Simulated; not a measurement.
A plane-wave DFT run (scalar-relativistic PAW potentials unless the input names others): input and command.

```yaml
crystal:
  lattice:
    - [4.7276984762, -2.7295379879, 5.1384824027]
    - [0.0, 5.4590759758, 5.1384824027]
    - [-4.7276984762, -2.7295379879, 5.1384824027]
  atoms:
    - { symbol: Ga, position: [0.6058973527, 0.2733940831, 0.6057612716], spin: 0.2 }
    - { symbol: Ga, position: [0.2777392447, 0.6115689487, 0.6100897522] }
    - { symbol: Ga, position: [0.944097639, 0.2777165873, 0.2775917681] }
    - { symbol: Ga, position: [0.2777383608, 0.2777145059, 0.9439399544] }
    - { symbol: Ga, position: [0.6102459426, 0.6115742313, 0.2775776009] }
    - { symbol: Ga, position: [0.9440932158, 0.9452213299, 0.6100880978] }
    - { symbol: Ga, position: [0.2775315339, 0.9450114856, 0.2773834608] }
    - { symbol: Ga, position: [0.9441080768, 0.6115824429, 0.943951722] }
    - { symbol: Ga, position: [0.6102430831, 0.9452084479, 0.9439431843] }
    - { symbol: Ga, position: [0.5502948693, 0.5604402212, 0.8928087115], spin: 0.2 }
    - { symbol: Ga, position: [0.2216707613, 0.8891384255, 0.8883715392] }
    - { symbol: Ga, position: [0.8929781113, 0.5604561207, 0.5500904445], spin: 0.2 }
    - { symbol: Ga, position: [0.2216736786, 0.5559993872, 0.2215061985] }
    - { symbol: Ga, position: [0.5550338126, 0.8885359477, 0.554872375] }
    - { symbol: Ga, position: [0.8929704044, 0.2177562254, 0.8928265474], spin: 0.2 }
    - { symbol: Ga, position: [0.2210556564, 0.2225152586, 0.5548793247] }
    - { symbol: Ga, position: [0.8885285916, 0.88914734, 0.2215128239] }
    - { symbol: Ga, position: [0.5550340523, 0.2225078807, 0.220911783] }
    - { symbol: O, position: [0.7351037051, 0.4025563457, 0.7348959409], spin: 0.2 }
    - { symbol: "N", position: [0.4029156012, 0.7364849287, 0.7356224168] }
    - { symbol: "N", position: [0.0690224589, 0.4032606369, 0.4027443383] }
    - { symbol: "N", position: [0.4029140598, 0.4032545184, 0.0688535969] }
    - { symbol: "N", position: [0.7357820476, 0.7364973366, 0.402737791] }
    - { symbol: "N", position: [0.0690144298, 0.0703890168, 0.7356276439] }
    - { symbol: "N", position: [0.4030956543, 0.0705824701, 0.4029514454] }
    - { symbol: "N", position: [0.0693409297, 0.7368186646, 0.0691907034] }
    - { symbol: "N", position: [0.735779759, 0.070378959, 0.0688617322] }
    - { symbol: "N", position: [0.3465509022, 0.3482721197, 0.6806409812] }
    - { symbol: "N", position: [0.0140371283, 0.6815155473, 0.6807421207] }
    - { symbol: "N", position: [0.6807982336, 0.3482773792, 0.3464060192] }
    - { symbol: "N", position: [0.014038547, 0.3483810492, 0.013890127] }
    - { symbol: "N", position: [0.3470059007, 0.6814126847, 0.3468461838] }
    - { symbol: "N", position: [0.6807914913, 0.0140339592, 0.6806417631] }
    - { symbol: "N", position: [0.0139373824, 0.014481606, 0.3468499796] }
    - { symbol: "N", position: [0.6809067448, 0.6815077567, 0.0138781924] }
    - { symbol: "N", position: [0.3470032369, 0.0144738461, 0.0137861172] }
  host:
    lattice:
      - [3.1517989841, 0.0, 0.0]
      - [-1.5758994921, 2.7295379879, 0.0]
      - [0.0, 0.0, 5.1384824027]
    atoms:
      - { symbol: Ga, position: [0.6666666667, 0.3333333333, 0.4992976319] }
      - { symbol: Ga, position: [0.3333333333, 0.6666666667, 0.9992976319] }
      - { symbol: "N", position: [0.6666666667, 0.3333333333, 0.8757023681] }
      - { symbol: "N", position: [0.3333333333, 0.6666666667, 0.3757023681] }
basis:
  ecutwfc: 420
  xc_grid: 2
kpoints:
  mp_grid: { grid: [2, 2, 2], shift: [0.5, 0.5, 0.5] }
hamiltonian:
  xc: pbe96
scf:
  occupations: { method: gaussian, width: 0.01 }
  max_iter: 60
output:
  forces: true
  eigenvalues: true
magnetization:
  spin_polarized: true
```

```bash
dft run input.yaml --threads 4 --pin off --max-ram 8192MiB --backend cpu --events-out ev --progress --plain --runs-dir out
```

Problem. What will the program do with this input?

Solution. The program refuses it, because of an unknown functional (hamiltonian.xc: "lda" → "pbe96"). With the sound run's settings it is accepted.

Abridged log:
```
Error: YAML parse error: error: line 59 column 7: hamiltonian.xc: unknown variant `pbe96`, expected one of `lda`, `lda-pw`, `pw92`, `pbe`, `pbesol`, `rpbe`, `revpbe`, `blyp`, `pbe0`, `revpbe0`, `b3lyp`, `b3lyp5`, `hse06`, `wpbeh`, `hiss`, `lc_wpbe`, `cam_b3lyp`, `hf`, `r2scan`, `r2scanh`, `r2scan0`, `r2scan50`
  --> <input>:59:7
   |
57 |   mp_grid: { grid: [2, 2, 2], shift: [0.5, 0.5, 0.5] }
58 | hamiltonian:
59 |   xc: pbe96
   |       ^ hamiltonian.xc: unknown variant `pbe96`, expected one of `lda`, `lda-pw`, `pw92`, `pbe`, `pbesol`, `rpbe`, `revpbe`, `blyp`, `pbe0`, `revpbe0`, `b3lyp`, `b3lyp5`, `hse06`, `wpbeh`, `hiss`, `lc_wpbe`, `cam_b3lyp`, `hf`, `r2scan`, `r2scanh`, `r2scan0`, `r2scan50`
60 | scf:
61 |   occupations: { method: gaussian, width: 0.01 }
   |
```